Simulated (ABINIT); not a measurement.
# InP (P6_3mc) in ABINIT: notebook

One crystal, InP, is run at these levels: SOGGA, PBE; tasks: band structure.

All numbers are computed with ABINIT 10.8.3 (patched build); they aren't measurements. Logs are shortened: lines on timing, memory, paths and dates and some standing lists are left out, and cuts for length are marked. The log counts tension as positive stress, the text compression.

### Step 1. The structure

The structure is hexagonal, space group P6_3mc (No. 186). Conventional cell: a = 4.168 Å, b = 4.168 Å, c = 6.840 Å, α = 90.00°, β = 90.00°, γ = 120.00°. Around In (site symmetry 3m) lie 4 P at 2.55 to 2.56 Å. P (site symmetry 3m) has 4 In at 2.55 to 2.56 Å as nearest neighbours.

Measurements of this composition are mostly on another form, of space group No. 216.

### Step 2. Band structure, SOGGA

The input, run.abi:

```
# Datasets: ground state, then fixed potential
ndtset 2

# Pseudopotentials
pp_dirpath "./"
pseudos "In.GGA_PBE-JTH.xml, P.GGA_PBE-JTH.xml"

# Structure
acell 3*1.0
rprim
     7.8765875919     0.0000000000     0.0000000000
    -3.9382937958     6.8213249496     0.0000000000
     0.0000000000     0.0000000000    12.9257079275
ntypat 2
znucl 49 15
natom 4
typat 1 1 2 2
xred
     0.3333333333     0.6666666667     0.0001962500
     0.6666666667     0.3333333333     0.5001962500
     0.3333333333     0.6666666667     0.3748047500
     0.6666666667     0.3333333333     0.8748047500

# Plane-wave basis
ecut 22.0
pawecutdg 44.0

# Exchange and correlation
ixc -150130

# Bands and occupations
occopt 3
tsmear 0.05 eV

# SCF cycle
nstep 100

# Output
iomode 3
prtwf 0
prteig 0
prtebands 0
enunit 1
prtden1 1

# Dataset 1
kptopt1 1
ngkpt1 7 7 4
nshiftk1 1
shiftk1 0.0 0.0 0.0
nband1 22
tolvrs1 1.0e-9

# Dataset 2: bands along G-M-K-G-A-L-H-A
iscf2 -2
getden2 1
nband2 28
nbdbuf2 4
tolwfr2 1.0e-11
kptopt2 -7
ndivsm2 6
prteig2 1
kptbounds2
     0.0000000000     0.0000000000     0.0000000000
     0.5000000000     0.0000000000     0.0000000000
     0.3333333333     0.3333333333     0.0000000000
     0.0000000000     0.0000000000     0.0000000000
     0.0000000000     0.0000000000     0.5000000000
     0.5000000000     0.0000000000     0.5000000000
     0.3333333333     0.3333333333     0.5000000000
     0.0000000000     0.0000000000     0.5000000000
```

Potentials or basis: JTH PAW PBE v2.0.

The run is started by

```bash
$ abinit run.abi > log 2>&1
```

run.abo:

```text
.Version 10.8.3 of ABINIT
 DATASET    1 : space group P6_3 m c (#186); Bravais hP (primitive hexag.)
================================================================================
 Values of the parameters that define the memory need for DATASET  1.
     intxc =       0    ionmov =       0      iscf =      17    lmnmax =      18
     lnmax =       6     mgfft =      60  mpssoang =       3    mqgrid =    3860
     natom =       4  nloc_mem =       2    nspden =       1   nspinor =       1
    nsppol =       1      nsym =      12    n1xccc =       1    ntypat =       2
    occopt =       3   xclevel =       2
       mpw =        3446          nfft =       77760          nkpt =          24
 PAW method is used; the additional fine FFT grid is defined by:
   mgfftf=        80    nfftf =    184320
================================================================================
================================================================================

 DATASET    2 : space group P6_3 m c (#186); Bravais hP (primitive hexag.)
================================================================================
 Values of the parameters that define the memory need for DATASET  2.
     intxc =       0    ionmov =       0      iscf =      -2    lmnmax =      18
     lnmax =       6     mgfft =      60  mpssoang =       3    mqgrid =    3860
     natom =       4  nloc_mem =       2    nspden =       1   nspinor =       1
    nsppol =       1      nsym =      12    n1xccc =       1    ntypat =       2
    occopt =       3   xclevel =       2
       mpw =        3452          nfft =       77760          nkpt =          69
 PAW method is used; the additional fine FFT grid is defined by:
   mgfftf=        80    nfftf =    184320
================================================================================
================================================================================

--------------------------------------------------------------------------------
------------- Echo of variables that govern the present computation ------------
--------------------------------------------------------------------------------
 -outvars: echo values of preprocessed input variables --------
            acell      1.0000000000E+00  1.0000000000E+00  1.0000000000E+00 Bohr
              amu      1.14820000E+02  3.09737620E+01
             ecut      2.20000000E+01 Hartree
           enunit           1
           getden1          0
           getden2          1
             iscf1         17
             iscf2         -2
                       outvar_i_n : Printing only first  50 k-points.
              ixc     -150130
           jdtset        1    2
                       outvar_i_n : Printing only first  50 k-points.
           kptopt1          1
           kptopt2         -7
         kptrlatt        7    0    0      0    7    0      0    0    4
          kptrlen1     5.17028317E+01
          kptrlen2     3.00000000E+01
            natom           4
            nband1         22
            nband2         28
           nbdbuf1          0
           nbdbuf2          4
           ndtset           2
           ndivsm1          0
           ndivsm2          6
            ngfft          36      36      60
          ngfftdg          48      48      80
             nkpt1         24
             nkpt2         69
            nstep         100
             nsym          12
           ntypat           2
           occopt           3
        pawecutdg      4.40000000E+01 Hartree
         pawxcdev           0
        prtebands           0
           prteig1          0
           prteig2          1
            prtwf           0
            rprim      7.8765875919E+00  0.0000000000E+00  0.0000000000E+00
                      -3.9382937958E+00  6.8213249496E+00  0.0000000000E+00
                       0.0000000000E+00  0.0000000000E+00  1.2925707927E+01
           shiftk1     0.00000000E+00  0.00000000E+00  0.00000000E+00
           shiftk2     5.00000000E-01  5.00000000E-01  5.00000000E-01
          spgroup         186
[... 278 lines left out ...]
  1.8485E-01  2.0360E-01  3.0537E-01  3.0537E-01  3.1600E-01  3.6040E-01
  3.6040E-01  4.3811E-01  4.4380E-01  4.4796E-01
 Non-SCF case, kpt    2 (  0.04545  0.00000  0.00000), residuals and eigenvalues=
[... 665 lines left out ...]
 -3.5058E-01 -3.5058E-01 -3.5055E-01 -3.5055E-01 -2.3273E-01 -2.3273E-01
  3.4113E-02  3.4113E-02  1.3738E-01  1.3738E-01  1.4138E-01  1.4138E-01
  2.3014E-01  2.3014E-01  3.2216E-01  3.2216E-01  3.2920E-01  3.2920E-01
  3.5194E-01  3.5194E-01  4.8050E-01  4.8067E-01
 Non-SCF case, kpt   69 (  0.00000  0.00000  0.50000), residuals and eigenvalues=
  2.48E-12  3.78E-12  4.69E-12  6.46E-12  4.67E-12  7.54E-12  1.69E-12  2.78E-12
  1.12E-12  3.01E-12  7.68E-13  2.24E-12  2.09E-12  9.73E-12  5.74E-12  9.69E-12
  6.50E-12  8.69E-12  3.78E-12  3.96E-12  4.80E-12  7.82E-12  5.11E-12  1.89E-12
  9.42E-12  6.87E-12  8.84E-06  3.55E-05
 -3.5800E-01 -3.5800E-01 -3.5530E-01 -3.5530E-01 -3.5530E-01 -3.5530E-01
 -3.5055E-01 -3.5055E-01 -3.5055E-01 -3.5055E-01 -2.3339E-01 -2.3339E-01
  3.4408E-02  3.4408E-02  1.4255E-01  1.4255E-01  1.4255E-01  1.4255E-01
  2.2486E-01  2.2486E-01  3.2710E-01  3.2710E-01  3.2710E-01  3.2710E-01
  3.4894E-01  3.4894E-01  4.8079E-01  4.8082E-01

--- !ResultsGS
iteration_state: {dtset: 2, }
comment   : Summary of ground state results
lattice_vectors:
- [  7.8765876,   0.0000000,   0.0000000, ]
- [ -3.9382938,   6.8213249,   0.0000000, ]
- [  0.0000000,   0.0000000,  12.9257079, ]
lattice_lengths: [   7.87659,    7.87659,   12.92571, ]
lattice_angles: [ 90.000,  90.000, 120.000, ] # degrees, (23, 13, 12)
lattice_volume:   6.9448230E+02
convergence: {deltae:  0.000E+00, res2:  0.000E+00, residm:  9.993E-12, diffor:  0.000E+00, }
etotal    :  -1.29289694E+02
entropy   :   0.00000000E+00
fermie    :   1.74875271E-01
cartesian_stress_tensor: null
pressure_GPa: null
xred      :
- [  3.3333E-01,   6.6667E-01,   1.9625E-04, In]
- [  6.6667E-01,   3.3333E-01,   5.0020E-01, In]
- [  3.3333E-01,   6.6667E-01,   3.7480E-01,  P]
- [  6.6667E-01,   3.3333E-01,   8.7480E-01,  P]
cartesian_forces: null
force_length_stats: {min: null, max: null, mean: null, }
...

 Integrated electronic density in atomic spheres:
 ------------------------------------------------
 Atom  Sphere_radius  Integrated_density
    1        2.50645         11.23343940
    2        2.50645         11.23343940
    3        1.60765          1.53455328
    4        1.60765          1.53455328

================================================================================

 ----iterations are completed or convergence reached----

 Mean square residual over all n,k,spin=   50.682E-13; max=  99.926E-13
 reduced coordinates (array xred) for    4 atoms
       0.333333333333      0.666666666667      0.000196250000
       0.666666666667      0.333333333333      0.500196250000
       0.333333333333      0.666666666667      0.374804750000
       0.666666666667      0.333333333333      0.874804750000

 cartesian coordinates (angstrom) at end:
    1      0.00000000005292     2.40645980602901     0.00134234805033
    2      2.08405532527002     1.20322990301451     3.42133738074079
    3      0.00000000005292     2.40645980602901     2.56366076645758
    4      2.08405532527002     1.20322990301451     5.98365579914804
 length scales=  1.000000000000  1.000000000000  1.000000000000 bohr
              =  0.529177210544  0.529177210544  0.529177210544 angstroms
 Eigenvalues (   eV  ) for nkpt=  69  k points:
 kpt#   1, nband= 28, wtk=  1.00000, kpt=  0.0000  0.0000  0.0000 (reduced coord)
  -9.79838   -9.68329   -9.67739   -9.67739   -9.65606   -9.65606   -9.55677   -9.55677
  -9.52415   -9.52415   -7.01272   -5.31629   -1.30368    3.41822    3.41822    4.33801
   4.44493    4.44493    5.02994    5.54029    8.30958    8.30958    8.59871    9.80691
   9.80691   11.92151   12.07649   12.18974
 kpt#   2, nband= 28, wtk=  1.00000, kpt=  0.0455  0.0000  0.0000 (reduced coord)
  -9.79950   -9.68303   -9.67942   -9.67635   -9.65486   -9.65476   -9.55722   -9.55672
  -9.52488   -9.52387   -6.99177   -5.30093   -1.29194    3.23230    3.37974    4.10409
   4.32210    4.42226    5.32836    5.71288    8.24595    8.35252    8.64517    9.77236
   9.87317   11.77675   11.89779   12.03500
 kpt#   3, nband= 28, wtk=  1.00000, kpt=  0.0909  0.0000  0.0000 (reduced coord)
  -9.80279   -9.68893   -9.67863   -9.67339   -9.65134   -9.65100   -9.55852   -9.55649
  -9.52701   -9.52308   -6.92940   -5.25559   -1.25831    2.80281    3.27288    3.56889
   4.25166    4.35575    5.75263    6.08936    8.11285    8.47335    8.76625    9.70183
  10.06485   11.34310   11.73756   11.93020
 kpt#   4, nband= 28, wtk=  1.00000, kpt=  0.1364  0.0000  0.0000 (reduced coord)
  -9.80801   -9.70092   -9.67463   -9.66891   -9.64564   -9.64510   -9.56054   -9.55582
[... 314 lines left out ...]
  -9.74870   -9.74870   -9.66441   -9.66441   -9.66307   -9.66307   -9.54145   -9.54145
  -9.53864   -9.53864   -6.27917   -6.27917    0.89766    0.89766    3.41587    3.41587
   3.75117    3.75117    6.59301    6.59301    8.51308    8.51308    9.12673    9.12673
   9.68220    9.68220   13.06105   13.06169
 kpt#  68, nband= 28, wtk=  1.00000, kpt=  0.0256  0.0256  0.5000 (reduced coord)
  -9.74356   -9.74356   -9.66715   -9.66715   -9.66696   -9.66696   -9.53966   -9.53966
  -9.53894   -9.53894   -6.33290   -6.33290    0.92825    0.92825    3.73836    3.73836
   3.84713    3.84713    6.26253    6.26253    8.76636    8.76636    8.95794    8.95794
   9.57678    9.57678   13.07508   13.07973
 kpt#  69, nband= 28, wtk=  1.00000, kpt=  0.0000  0.0000  0.5000 (reduced coord)
  -9.74177   -9.74177   -9.66822   -9.66822   -9.66822   -9.66822   -9.53904   -9.53904
  -9.53904   -9.53904   -6.35096   -6.35096    0.93629    0.93629    3.87906    3.87906
   3.87906    3.87906    6.11868    6.11868    8.90095    8.90095    8.90095    8.90095
   9.49505    9.49505   13.08297   13.08373

== END DATASET(S) ==============================================================
================================================================================

 -outvars: echo values of variables after computation  --------
            acell      1.0000000000E+00  1.0000000000E+00  1.0000000000E+00 Bohr
           etotal1    -1.2928969416E+02
            fcart1     9.4009928504E-29  1.0361907346E-28 -9.3569438257E-05
                      -1.7947349987E-28 -5.4276657525E-29 -9.3569438257E-05
                      -8.5463571367E-30  4.9342415937E-30  9.3569438257E-05
                       9.4009928504E-29 -5.4276657531E-29  9.3569438257E-05
            rprim      7.8765875919E+00  0.0000000000E+00  0.0000000000E+00
                      -3.9382937958E+00  6.8213249496E+00  0.0000000000E+00
                       0.0000000000E+00  0.0000000000E+00  1.2925707927E+01
           strten1     5.4404298979E-05  5.4404299116E-05  5.5742275519E-05
                       0.0000000000E+00  0.0000000000E+00 -8.6847458099E-14
           xangst      5.2917797725E-11  2.4064598060E+00  1.3423480503E-03
                       2.0840553253E+00  1.2032299030E+00  3.4213373807E+00
                       5.2917797725E-11  2.4064598060E+00  2.5636607665E+00
                       2.0840553253E+00  1.2032299030E+00  5.9836557991E+00
             xred      3.3333333333E-01  6.6666666667E-01  1.9625000000E-04
                       6.6666666667E-01  3.3333333333E-01  5.0019625000E-01
                       3.3333333333E-01  6.6666666667E-01  3.7480475000E-01
                       6.6666666667E-01  3.3333333333E-01  8.7480475000E-01
 Calculation completed.
```

It took 3.4 min on 1 thread of Arm Neoverse V1, shared host; peak memory 0.23 GiB.

Results:

* Free energy: -3518.1518 eV
* Pressure: -1.6 GPa
* Largest force: 0.005 eV/Å
* Band gap on the k mesh: 0.59 eV, direct
* Band gap along the path: 0.58 eV, direct
* Valence electrons inside the program's atomic spheres: In 11.23; P 1.53

Forces in eV/Å, atoms in the order of the input:
```
In   0.000  0.000 -0.005
In   0.000  0.000 -0.005
P    0.000  0.000  0.005
P    0.000  0.000  0.005
```

Levels at the corners of the path, in eV from the valence-band top:
```tsv
point	band 16	band 17	band 18	band 19	band 20	band 21
Γ	-0.11	0.00	0.00	0.58	1.10	3.86
M	-2.33	-1.97	-1.00	1.73	2.43	3.56
K	-2.56	-2.56	-2.32	2.46	4.20	4.20
Γ	-0.11	0.00	0.00	0.58	1.10	3.86
A	-0.57	-0.57	-0.57	1.67	1.67	4.46
L	-1.81	-1.76	-1.76	1.65	1.65	3.18
H	-3.25	-1.45	-1.45	2.42	2.42	4.53
A	-0.57	-0.57	-0.57	1.67	1.67	4.46
```

Caveat: the PAW data sets were made with another functional, which shifts forces and pressure a little; spin-orbit coupling is left out, which moves the levels of the heavy elements.

### Step 3. Band structure, PBE

Edit run.abi of step 2 so:

```diff
@@ -8,7 +8,7 @@
 # Structure
-acell 3*1.0
+acell 7.8765875919 7.8765875918 12.9257079275
 rprim
-     7.8765875919     0.0000000000     0.0000000000
-    -3.9382937958     6.8213249496     0.0000000000
-     0.0000000000     0.0000000000    12.9257079275
+     1.0000000000     0.0000000000     0.0000000000
+    -0.5000000000     0.8660254038     0.0000000000
+     0.0000000000     0.0000000000     1.0000000000
 ntypat 2
@@ -17,7 +17,7 @@
 typat 1 1 2 2
-xred
-     0.3333333333     0.6666666667     0.0001962500
-     0.6666666667     0.3333333333     0.5001962500
-     0.3333333333     0.6666666667     0.3748047500
-     0.6666666667     0.3333333333     0.8748047500
+xcart
+    -0.0000000003     4.5475499666     0.0025366702
+     3.9382937964     2.2737749830     6.4653906339
+    -0.0000000003     4.5475499666     4.8446167283
+     3.9382937964     2.2737749830    11.3074706921
 
@@ -28,3 +28,3 @@
 # Exchange and correlation
-ixc -150130
+ixc 11
 
@@ -60,4 +60,5 @@
 kptopt2 -7
-ndivsm2 6
+ndivsm2 5
 prteig2 1
+prtvol2 -3
 kptbounds2
```

Potentials or basis: JTH PAW PBE v2.0.

The run is started by

```bash
$ abinit run.abi > log 2>&1
```

Wall time 2.9 min (1 thread of Arm Neoverse V1, shared host); peak memory 0.21 GiB.

It converged, with:

```
Free energy                                           : -3522.3495 eV
Pressure                                              : 1.7 GPa
Band gap on the k mesh                                : 0.64 eV, direct
Band gap along the path                               : 0.64 eV, direct
Valence electrons inside the program's atomic spheres : In 11.23; P 1.55
```

Levels at the corners of the path, in eV from the valence-band top:
| point | band 16 | band 17 | band 18 | band 19 | band 20 | band 21 |
| --- | --- | --- | --- | --- | --- | --- |
| Γ | -0.10 | 0.00 | 0.00 | 0.64 | 1.19 | 3.95 |
| M | -2.28 | -1.91 | -0.98 | 1.86 | 2.50 | 3.67 |
| K | -2.50 | -2.50 | -2.27 | 2.63 | 4.21 | 4.21 |
| Γ | -0.10 | 0.00 | 0.00 | 0.64 | 1.19 | 3.95 |
| A | -0.55 | -0.55 | -0.55 | 1.75 | 1.75 | 4.54 |
| L | -1.78 | -1.72 | -1.72 | 1.76 | 1.76 | 3.31 |
| H | -3.17 | -1.43 | -1.43 | 2.51 | 2.51 | 4.67 |
| A | -0.55 | -0.55 | -0.55 | 1.75 | 1.75 | 4.54 |

Caveat: spin-orbit coupling is left out, which moves the levels of the heavy elements. Expect the measured gap to be larger: semilocal functionals such as PBE lack the derivative discontinuity.
